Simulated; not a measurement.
## Deforming BaO

```
CELL_PARAMETERS angstrom
0.00000 2.75000 2.75000
2.75000 0.00000 2.75000
2.75000 2.75000 0.00000
ATOMIC_POSITIONS crystal
Ba 0.00000 0.00000 0.00000
O 0.50000 0.50000 0.50000
```

Atom numbers follow the list: Ba1, O2.

The cell is COD entry 5910030, as deposited and not checked against the literature; nothing was relaxed. It differs from other determinations.

Spin–orbit coupling is left out, though it moves levels of the heavy atoms by tenths of an eV or more.

The calculation used DFT, PBE, all-electron LAPW, scalar-relativistic.

Settings: a Γ-centred 8×8×8 k mesh, Fermi–Dirac smearing of 0.02 eV, basis error target 0.5 meV/atom, no spin polarisation.

The unchanged cell is at 3.03 GPa.

x, y and z are the Cartesian axes of the cell as listed; fractional coordinates follow a strain, and an engineering shear is twice the off-diagonal strain component.

One change gave: energy change +3 meV/atom; stress change (xx, yy, zz, yz, xz, xy) -0.02, -0.02, -0.02, -0.72, -0.72, -0.72 GPa, compression positive; gap on the k mesh 1.97 → 1.97 eV. Which change was it?
A. xy engineering shear strain of -3 %
B. equal xy, yz and zx engineering shear strains of -3 %
C. equal xy, yz and zx engineering shear strains of +2 %
D. equal xy, yz and zx engineering shear strains of -2 %
E. atom 1 (Ba) moved by (0.1155, 0.1155, 0.1155) Å
F. equal xy, yz and zx engineering shear strains of +3 %
G. equal xy, yz and zx engineering shear strains of +1 %
H. equal xy, yz and zx engineering shear strains of -1 %
I. z strained by -2 % at fixed volume

C. For xy engineering shear strain of -3 %: energy change +2 meV/atom; stress change (xx, yy, zz, yz, xz, xy) 0.00, 0.00, -0.04, 0.00, 0.00, 1.03 GPa, compression positive; gap on the k mesh 1.97 → 1.97 eV. For z strained by -2 % at fixed volume: energy change +4 meV/atom; stress change (xx, yy, zz, yz, xz, xy) -0.81, -0.81, 2.05, 0.00, 0.00, 0.00 GPa, compression positive; gap on the k mesh 1.97 → 1.77 eV. For atom 1 (Ba) moved by (0.1155, 0.1155, 0.1155) Å: energy change +6 meV/atom; stress change (xx, yy, zz, yz, xz, xy) 0.47, 0.47, 0.47, -0.06, -0.06, -0.06 GPa, compression positive; change of the force on Ba1 (-0.082, -0.082, -0.082) eV/Å; gap on the k mesh 1.97 → 2.19 eV. For equal xy, yz and zx engineering shear strains of -3 %: energy change +6 meV/atom; stress change (xx, yy, zz, yz, xz, xy) -0.05, -0.05, -0.05, 0.94, 0.94, 0.94 GPa, compression positive; gap on the k mesh 1.97 → 1.97 eV. For equal xy, yz and zx engineering shear strains of -1 %: energy change under 1 meV/atom; stress change (xx, yy, zz, yz, xz, xy) -0.01, -0.01, -0.01, 0.33, 0.33, 0.33 GPa, compression positive; gap on the k mesh 1.97 → 1.97 eV. For equal xy, yz and zx engineering shear strains of -2 %: energy change +3 meV/atom; stress change (xx, yy, zz, yz, xz, xy) -0.02, -0.02, -0.02, 0.64, 0.64, 0.64 GPa, compression positive; gap on the k mesh 1.97 → 1.97 eV. For equal xy, yz and zx engineering shear strains of +1 %: energy change under 1 meV/atom; stress change (xx, yy, zz, yz, xz, xy) -0.01, -0.01, -0.01, -0.35, -0.35, -0.35 GPa, compression positive; gap on the k mesh 1.97 → 1.97 eV. For equal xy, yz and zx engineering shear strains of +3 %: energy change +7 meV/atom; stress change (xx, yy, zz, yz, xz, xy) -0.05, -0.05, -0.05, -1.12, -1.12, -1.12 GPa, compression positive; gap on the k mesh 1.97 → 1.97 eV.

What force constant does this one finite step give for Ba1 along its displacement (all its periodic images move with it)?

k = −ΔF·u/|u|² = 0.71 eV/Å², so the force pulls the atom back.

Cost: 10 timed runs behind this (inputs of 2 atoms) took 11 to 24 s of wall time each (median 20 s), on one thread of AMD EPYC 7R43 (Zen 3) or Intel Xeon Platinum 8488C (Sapphire Rapids), where recorded. Launch command of the longest: `dft run input.yaml --threads 1 --pin off --max-ram 3072MiB --backend cpu --events-out ev --progress --plain --runs-dir out`. Some hosts were shared, so the times are rough. The program was a development build.
